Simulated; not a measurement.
## CdS (Greenockite): the effect of functional

The system is CdS (Greenockite).

```xyz
4
Lattice="4.1221 0.0000 0.0000 -2.0611 3.5699 0.0000 0.0000 0.0000 6.6918" Properties=species:S:1:pos:R:3 pbc="T T T"
Cd    2.0611    1.1900    3.3459
Cd    0.0000    2.3799    0.0000
S     2.0611    1.1900    5.8553
S     0.0000    2.3799    2.5094
```

The cell isn't the ideal one: volume scaled by 0.98.

Alike in all runs:

| Item | Value |
| --- | --- |
| Program | unnamed code |
| Task | single point |
| Potentials or basis | all-electron LAPW, scalar-relativistic |
| Basis error allowed | 0.002 eV/atom |
| k mesh | 7 × 7 × 4 |
| Occupations | fermi-dirac, width 0.05 eV |
| Spin | no spin polarisation |

Question: One run gave: gap on the mesh 0.96 eV; pressure -2.0 GPa; largest force 0.07 eV/Å. Which functional did it use?
A. r2SCAN
B. LDA
C. PBEsol

Answer: B.

| functional | cutoff | gap on the mesh (eV) | pressure (GPa) | largest force (eV/Å) |
| --- | --- | --- | --- | --- |
| LDA | 231 eV (chosen from the basis error) | 0.96 | -2.0 | 0.07 |
| PBEsol | 230 eV (chosen from the basis error) | 1.10 | 0.3 | 0.07 |
| r2SCAN | 230 eV (chosen from the basis error) | 1.71 | 2.0 | 0.08 |

Wall times with 4 atoms in the input: LDA single point, 18 s on 2 threads of Arm Neoverse V2; PBEsol single point, 22 s on 2 threads of Arm Neoverse V1; r2SCAN single point, 22 s on 2 threads of Arm Neoverse V2. Each time covers all that its run computed. The hosts were shared, so the times are rough. The program was a development build.
